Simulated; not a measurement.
# SiO2 (P3_221): reference runs

How does SiO2 come out in PBE? The cell is run as given and disturbed.

Everything below comes from runs of the program. Logs are shortened: lines on timing, memory, paths and dates and some standing lists are left out, and cuts for length are marked.

### Step 1. Starting point

It takes space group P3_221 (No. 154, trigonal). Conventional cell: a = 4.917 Å, b = 4.917 Å, c = 5.432 Å, α = 90.00°, β = 90.00°, γ = 120.00°. Si (site symmetry 2) is surrounded by 4 O at 1.61 to 1.62 Å. O (site symmetry 1) is surrounded by 2 Si at 1.61 to 1.62 Å.

The cell comes from a database or a generator and needn't be the stable form of this composition.

### Step 2. Single point, PBE

The input, input.yaml:

```yaml
crystal:
  lattice:
    - [4.9165578074, 0.0, 0.0]
    - [-2.4582789037, 4.2578639604, 0.0]
    - [0.0, 0.0, 5.4316252501]
  atoms:
    - { symbol: Si, position: [0.46879823, 0.0, 0.6666666667] }
    - { symbol: Si, position: [0.53120177, 0.53120177, 0.0] }
    - { symbol: Si, position: [0.0, 0.46879823, 0.3333333333] }
    - { symbol: O, position: [0.73143979, 0.14453836, 0.4521804] }
    - { symbol: O, position: [0.85546164, 0.58690143, 0.1188470667] }
    - { symbol: O, position: [0.41309857, 0.26856021, 0.7855137333] }
    - { symbol: O, position: [0.26856021, 0.41309857, 0.2144862667] }
    - { symbol: O, position: [0.58690143, 0.85546164, 0.8811529333] }
    - { symbol: O, position: [0.14453836, 0.73143979, 0.5478196] }
hamiltonian:
  xc: pbe
  pseudopotentials: { kind: paw }
kpoints:
  mp_grid: { grid: [6, 6, 5] }
scf:
  occupations: { method: fermi_dirac, width: 0.05 }
output:
  forces: true
  stress: true
  eigenvalues: true
```

Potentials or basis: built-in PAW.

Started as:

```
$ dft run input.yaml --threads 4 --pin off --max-ram 11264MiB --backend cpu --events-out ev --progress --plain --runs-dir out
```

What it wrote:

```text
Warning: RAYON_NUM_THREADS=4 ignored (pool sized by the plan → 4); use --threads N
Engine: dft, aarch64-unknown-linux-gnu
Pseudopotentials: kind: paw
Pseudopotential: Si, paw, valence charge 4, recommended cutoff 420 eV (normal), Si.paw
Pseudopotential: O, paw, valence charge 6, recommended cutoff 420 eV (normal), O.paw
Functional definition: PBE
  parameter kappa = 0.804
  parameter beta = 0.06672455060314922
  exchange = pbe_x(kappa = kappa, mu = beta*pi^2/3)
  correlation = pbe_c(beta = beta)
Crystal: 9 atoms, lattice volume = 113.706 Å³
Basis set: ecut = 420 eV, 2209 PW (Γ), exchange–correlation on 72×72×80 points (8 copies of the dense FFT grid, shifted against one another)
Bands: 33, of which v1, the nominal top of the filled ones, is band 24 counted from 1 (23 counted from 0)
Symmetry: 6 space group operations
Space group: P3221 (ITA 154), of the structure as read, at distance tolerance 4.8e-5 Å
k-points: 27 of 180 (time reversal used)
Non-local potential: Si, projectors of the file, l = 0: 2, l = 1: 2, l = 2: 2
Non-local potential: O, projectors of the file, l = 0: 2, l = 1: 2, l = 2: 1
PAW form: soft (Blöchl's): semilocal exchange-correlation on the pseudo side does not see the compensation charge
PAW one-centre angular grid: Si, 110 points (default); XC on 64 Gauss nodes
PAW one-centre angular grid: O, 110 points (default); XC on 64 Gauss nodes
Initial density: superposition of atomic densities (neutral atoms: chi_scale 0, normalization atom), corrected by the library's trained network
Initial wavefunctions: pseudopotential atomic-orbital guess
Functional: x = pbe(κ = 0.804, μ = 0.2195149727645171), c = pbe(β = 0.06672455060314922)
SCF iter   1: F=—  HF=-5322.149360 eV  |F-HF|=—  |Δ(HF+E_count)|=         —  Δρ=1.32e-3  dr2=1.02e-3  ethr=1.77e-3  ⟨swp⟩=6.8  Hψ=4911  notcnv=0  defer=22
preconditioner: auto → Resta (q_TF=auto, 2.363 Å⁻¹)  ε∞=3.0  [insulator: Δε(μ)=5.944 eV  Ē_g=16.962 eV  σ=0.050 eV  W_gap=1.00  n_scr=22 (ndim 8)  ℏωp=24.1 eV  f_vac=0.112  D(μ)=0.00/eV (n_scr^D=0)  ε∞_Penn≈3.0]
SCF iter   2: F=—  HF=-5322.151489 eV  |F-HF|=—  |Δ(HF+E_count)|=   2.13e-3  Δρ=5.75e-4  dr2=1.25e-4  ethr=2.13e-6  ⟨swp⟩=2.6  Hψ=1814  notcnv=0  defer=42
SCF iter   3: F=—  HF=-5322.151962 eV  |F-HF|=—  |Δ(HF+E_count)|=   4.73e-4  Δρ=2.21e-4  dr2=2.79e-5  ethr=2.61e-7  ⟨swp⟩=2.0  Hψ=1237  notcnv=0  defer=21
automatic band count: iteration 3 solves 32 bands in place of 33: the levels show a gap, and the empty bands left out lie too high to hold charge; the band table lists the bands solved (type scf.n_extra_bands for more)
SCF iter   4: F=—  HF=-5322.152033 eV  |F-HF|=—  |Δ(HF+E_count)|=   7.19e-5  Δρ=3.90e-5  dr2=1.31e-6  ethr=5.81e-8  ⟨swp⟩=2.0  Hψ=1448  notcnv=0  defer=21
SCF iter   5: F=—  HF=-5322.152036 eV  |F-HF|=—  |Δ(HF+E_count)|=   2.61e-6  Δρ=1.09e-5  dr2=1.69e-7  ethr=2.73e-9  ⟨swp⟩=2.4  Hψ=1403  notcnv=0  defer=21
SCF iter   6: F=-5322.152037 eV  HF=-5322.152037 eV  |F-HF|=1.28e-8  |Δ(HF+E_count)|=   4.51e-7  Δρ=2.28e-6  dr2=4.89e-9  ethr=2.08e-10  ⟨swp⟩=9.4  Hψ=3945  notcnv=0
SCF 1 converged in 6 iterations: F = -5322.152037 eV  dr2 = 4.89e-9
SCF converged after 6 iterations
Free energy (F): -5322.152037 eV
Harris-Foulkes:  -5322.152037 eV  (|F-HF|=1.28e-8)
Internal energy: -5322.152037 eV  (E = F + TS)
E sigma→0 (E₀):  -5322.152037 eV
Fermi energy:    5.552089 eV
--- Per-component energies (eV) ---
  E_band       = -206.591194
  E_kinetic    = 1209.573457
  E_local      = -2955.461717  (includes V_loc(G=0)·N_el)
  E_nonlocal   = 361.078056
  E_hartree    = 1060.209160
  E_xc         = -613.385293
  E_vxc        = -712.054786  (∫ρ·V_xc dr)
  E_paw        = -2494.084194  (= ΣΔE_a)
  E_vpaw       = -230.160773  (= ΣTr[D̂ρ^β])
  E_aug_tail   = 0.015651  (compensation charges beyond the density's cutoff)
  E_ewald      = -1890.097155
  E_smearing   = -0.000000  (= −TS)
  E_closure    = 0.000000  (closes the sum)
  Σ components = -5322.152037   (vs F -5322.152037, Δ=0.00e0)
--- Forces (eV/Å), atoms counted from 1 ---
  atom   1  Si     0.05046732    -0.00000000    -0.00000000
  atom   2  Si    -0.02523366    -0.04370598    -0.00000000
  atom   3  Si    -0.02523366     0.04370598     0.00000000
  atom   4  O      0.13359578    -0.20501987    -0.14427982
  atom   5  O      0.11075453     0.21820728    -0.14427982
  atom   6  O     -0.24435031    -0.01318741    -0.14427982
  atom   7  O      0.11075453    -0.21820728     0.14427982
  atom   8  O      0.13359578     0.20501987     0.14427982
  atom   9  O     -0.24435031     0.01318741     0.14427982
  max |Σ_I F_I| component: 1.39e-16 eV/Å
--- Stress (GPa, compression-positive) ---
        5.621570       0.000000       0.000000
        0.000000       5.621570       0.000000
        0.000000       0.000000       5.429519
  P = ⅓ Tr σ = 5.5576 GPa (55.576 kbar)
--- Band table (eV; the first three rows and the last of 27) ---
  k-point 0: bands = ["-16.8913", "-15.3783", "-15.3783", "-14.7238", "-14.7006", "-14.7006", "-5.7105", "-5.7105", "-2.8966", "-2.8684", "-2.6860", "-2.6860", "-0.4189", "-0.4189", "-0.1794", "0.0541", "1.0276", "1.0276", "1.0542", "1.4911", "1.4911", "1.8153", "2.1904", "2.1904", "8.4399", "11.7883", "11.7883", "12.2276", "12.2276", "13.4474", "14.1198", "14.7028"]
  k-point 1: bands = ["-16.8138", "-15.8192", "-15.0020", "-14.7233", "-14.7112", "-14.6889", "-6.3737", "-4.8922", "-3.0536", "-2.9288", "-2.9049", "-2.3821", "-0.5042", "-0.2314", "-0.1286", "0.1866", "0.8438", "0.9507", "1.0173", "1.1257", "1.4755", "1.9134", "2.2277", "2.3757", "8.8329", "11.6068", "11.8195", "11.8548", "12.5565", "13.4260", "13.6763", "14.7589"]
  k-point 2: bands = ["-16.5895", "-16.2437", "-14.7806", "-14.7217", "-14.7181", "-14.6809", "-6.7475", "-4.0801", "-3.4359", "-3.0499", "-3.0259", "-2.1432", "-0.3526", "-0.1345", "-0.0879", "0.4034", "0.6013", "0.6706", "0.8062", "0.9861", "1.3262", "2.1534", "2.3723", "2.3800", "9.8084", "10.9520", "11.5887", "11.8845", "12.5930", "13.0440", "13.9011", "14.2770"]
  k-point 26: bands = ["-16.3037", "-15.7887", "-15.5738", "-14.8112", "-14.7750", "-14.7462", "-5.4008", "-4.9135", "-4.0211", "-2.7119", "-2.4677", "-2.4439", "-0.7461", "-0.3113", "-0.2834", "0.5315", "0.5607", "0.5951", "1.4274", "1.4298", "1.6018", "1.8239", "1.8720", "2.0644", "11.3842", "12.0559", "12.2344", "12.5475", "12.6748", "12.7307", "13.4662", "13.5962"]
```

It took 3.1 s on 4 threads of Arm Neoverse V1, shared host; peak memory 0.39 GiB.

What came out:

| Property | Result |
| --- | --- |
| Free energy | -5322.1520 eV |
| Pressure | 5.6 GPa |
| Largest force | 0.284 eV/Å |
| Band gap on the k mesh | 5.95 eV, indirect (least direct gap 6.25 eV) |

Forces in eV/Å, atoms in the order of the input:
```
Si   0.050  0.000  0.000
Si  -0.025 -0.044  0.000
Si  -0.025  0.044  0.000
O    0.134 -0.205 -0.144
O    0.111  0.218 -0.144
O   -0.244 -0.013 -0.144
O    0.111 -0.218  0.144
O    0.134  0.205  0.144
O   -0.244  0.013  0.144
```

Levels at points of the mesh, in eV from the valence-band top:
```tsv
k point	band 22	band 23	band 24	band 25	band 26	band 27
(0.00, 0.00, 0.00)	-0.68	-0.30	-0.30	5.95	9.30	9.30
(0.00, -0.50, 0.00)	-0.76	-0.27	-0.03	8.21	8.95	9.65
```

Caveat: odd divisions of the mesh miss points on the zone boundary, where band edges often lie, so the gap on the mesh can be too wide; the pressure holds a Pulay correction of +0.6 GPa for the finite cutoff.

### Step 3. Single point, PBE (atoms moved at random, drawn with an rms of 0.05 Å)

The input, input.yaml:

```yaml
crystal:
  lattice:
    - [4.9165578074, 0.0, 0.0]
    - [-2.4582789037, 4.2578639604, 0.0]
    - [0.0, 0.0, 5.4316252501]
  atoms:
    - { symbol: Si, position: [0.462754, 0.000812, 0.658375] }
    - { symbol: Si, position: [0.54026, 0.531919, 0.008696] }
    - { symbol: Si, position: [-0.005143, 0.461675, 0.329746] }
    - { symbol: O, position: [0.729735, 0.145843, 0.454592] }
    - { symbol: O, position: [0.863879, 0.58409, 0.12448] }
    - { symbol: O, position: [0.405717, 0.257962, 0.784978] }
    - { symbol: O, position: [0.274773, 0.417218, 0.215315] }
    - { symbol: O, position: [0.591497, 0.867664, 0.878069] }
    - { symbol: O, position: [0.155002, 0.742492, 0.558096] }
hamiltonian:
  xc: pbe
  pseudopotentials: { kind: paw }
kpoints:
  mp_grid: { grid: [6, 6, 5] }
scf:
  occupations: { method: fermi_dirac, width: 0.05 }
output:
  forces: true
  stress: true
  eigenvalues: true
```

Potentials or basis: built-in PAW.

Started as:

```
$ dft run input.yaml --threads 4 --pin off --max-ram 11264MiB --backend cpu --events-out ev --progress --plain --runs-dir out
```

Run time: 9.5 s. Hardware: 4 threads of Arm Neoverse V1, shared host; peak memory 0.53 GiB.

It converged, with:

```yaml
Free_energy: -5321.4434 eV
Pressure: 7.3 GPa
Largest_force: 6.687 eV/Å
Band_gap_on_the_k_mesh: 5.61 eV, indirect (least direct gap 5.81 eV)
```

Forces in eV/Å, atoms in the order of the input:
```
Si   2.496  1.390  2.817
Si  -1.177  0.831 -3.358
Si   2.017  1.071  3.061
O    0.896  0.312 -1.205
O   -1.423  0.997 -1.713
O   -0.861  2.505  1.683
O   -0.362 -0.408  0.866
O    1.334 -1.806  1.352
O   -2.920 -4.891 -3.503
```

Stress tensor (GPa, compression positive):
```
11.86  4.05  1.23
 4.05  4.49 -2.01
 1.23 -2.01  5.61
```

Levels at points of the mesh, in eV from the valence-band top:
```tsv
k point	band 22	band 23	band 24	band 25	band 26	band 27
(0.00, 0.00, 0.00)	-0.96	-0.52	-0.20	5.61	8.72	9.09
(0.00, -0.50, 0.00)	-0.93	-0.33	-0.27	7.75	8.67	9.41
(-0.50, 0.00, 0.00)	-0.89	-0.36	0.00	7.81	8.55	9.23
(-0.50, -0.50, 0.00)	-0.77	-0.37	-0.18	7.88	8.41	9.08
```

Caveat: odd divisions of the mesh miss points on the zone boundary, where band edges often lie, so the gap on the mesh can be too wide; the pressure holds a Pulay correction of +0.6 GPa for the finite cutoff. A k mesh can miss the band edges.
